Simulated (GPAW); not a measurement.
The system is Mg.

```
CELL_PARAMETERS angstrom
-1.83599 1.83599 1.67940
1.83599 -1.83599 1.67940
1.83599 1.83599 -1.67940
ATOMIC_POSITIONS crystal
Mg 0.00000 0.00000 0.00000
```

This isn't the form of Mg at room conditions, which is hcp.

* Program: GPAW 26.7.0
* Task: relaxation of cell and atoms
* Functional: BLYP
* Potentials or basis: PAW data sets generated in the run's folder for this functional
* Cutoff: 800 eV
* Basis: pw
* k mesh: 11 × 11 × 11
* Occupations: fermi-dirac, width 0.05 eV
* Spin: no spin polarisation

At the start: pressure 1.3 GPa; volume 22.64 Å³/atom.

**Question.** Where does the relaxation end?

**Answer.** Over 11 steps the energy falls by 10.2 meV/atom and the volume is 23.69 Å³/atom (+4.6 %); space group I4/mmm (No. 139, to 0.05 Å).

The path:
```tsv
step	energy change (eV)	largest force (eV/Å)	pressure (GPa)	volume (Å³)
1	0.0000	0.0000	1.26	22.64
2	-0.0013	0.0000	1.00	22.82
3	-0.0039	0.0000	-0.03	23.57
4	-0.0040	0.0000	-0.11	23.64
5	-0.0043	0.0000	-1.38	24.94
6	-0.0063	0.0000	-0.46	23.97
7	-0.0081	0.0000	-0.57	24.08
8	-0.0054	0.0000	-0.39	24.20
9	-0.0099	0.0000	-0.32	23.93
10	-0.0101	0.0000	-0.15	23.78
11	-0.0102	0.0000	-0.02	23.69
```

Final structure:
```yaml
crystal:
  lattice:
    - [-1.90389, 1.90389, 1.63357]
    - [1.90389, -1.90389, 1.63357]
    - [1.90389, 1.90389, -1.63357]
  atoms:
    - { symbol: Mg, position: [0.00000, 0.00000, 0.00000] }
```

Caveat: the real-space grid changes only in steps as the cell moves.

Run time: the BLYP cell relaxation behind this took 8.1 min of wall time on one thread of Arm Neoverse V1. The host was shared, so the time is rough.
